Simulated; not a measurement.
Li: the effect of functional

The system is Li.

```
Li
1.0
    -1.75465    1.75465    1.75465
     1.75465   -1.75465    1.75465
     1.75465    1.75465   -1.75465
Li
1
Direct
  0.00000 0.00000 0.00000
```

Alike in all runs:

| Item | Value |
| --- | --- |
| Program | unnamed code |
| Task | band structure |
| Potentials or basis | all-electron LAPW, scalar-relativistic |
| Basis error allowed | 0.001 eV/atom |
| k mesh | 11 × 11 × 11 |
| Occupations | fermi-dirac, width 0.05 eV |
| Spin | no spin polarisation |

**Question.** One run gave: pressure -1.6 GPa. Which functional did it use?
A. LDA
B. PBEsol
C. r2SCAN

**Answer.** A.

```csv
functional,cutoff,pressure (GPa)
PBEsol,67 eV (chosen from the basis error),-0.8
LDA,68 eV (chosen from the basis error),-1.6
r2SCAN,67 eV (chosen from the basis error),-0.3
```

Runs at the PBE level aren't shown here.

Wall times: LDA band structure, 0.78 s; PBEsol band structure, 0.79 s; r2SCAN band structure, 1.1 s. They ran on one thread of Arm Neoverse V2. Each time covers all that its run computed. The hosts were shared, and the program was a development build.
